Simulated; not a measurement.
What DFT gives for Fe2P

```xyz
9
Lattice="2.9517 5.1126 0.0000 -2.9517 5.1126 0.0000 0.0000 0.0000 3.4525" Properties=species:S:1:pos:R:3 pbc="T T T"
Fe   -1.4405    5.1126    0.0000
Fe    2.1961    3.8038    0.0000
Fe   -0.7556    1.3088    0.0000
Fe    0.5254    5.1126    1.7262
Fe    1.2132    2.1013    1.7262
Fe   -1.7386    3.0113    1.7262
P     0.0000    3.4084    0.0000
P     0.0000    6.8168    0.0000
P     0.0000    0.0000    1.7262
```

Method: PBE, no spin polarisation; PAW, plane waves to 420 eV, 7×7×10 Γ-centred mesh, fermi-dirac occupations (width 0.1 eV), atoms fixed.

Question: What does the stress say?

Answer: The pressure is -17.0 GPa (compression positive), so with the atoms held at these fractions the cell would first shrink. The principal stresses -21.0, -21.0, -9.1 GPa differ, so its shape would change too.

Question: Which element gives electrons and which takes them?

Answer: Bader charges in e: Fe +0.24 to +0.45, P -0.73 to -0.68. In the mean Fe gives up most and P takes most.

Question: Where is the largest force?

Answer: The largest is on Fe4 (and as large on other atoms): 0.76 eV/Å, components (0.76, 0.00, 0.00). It makes 0° with the line to a nearest neighbour, P9 at 2.43 Å, pointing towards it.

Question: What is the formation energy?

Answer: -0.32 eV an atom against the elements' usual phases (free molecules for gases, crystals otherwise, with no correction for O₂ or N₂), so it is bound against them; other compounds may still compete. Relaxing would lower it.

Question: Is there a gap?

Answer: It is a metal, with about 16 states/eV a cell as the mean within 0.25 eV of the Fermi level, mostly Fe d (96 %).

Origin: a database entry at a rescaled volume. Caveats: no spin polarisation, so a magnetic state may lie lower; atoms or cell far from equilibrium.

Time and hardware: the run behind this (9 atoms in its input) needed 2.6 min of wall time on one thread (processor not recorded). The program was a development build.
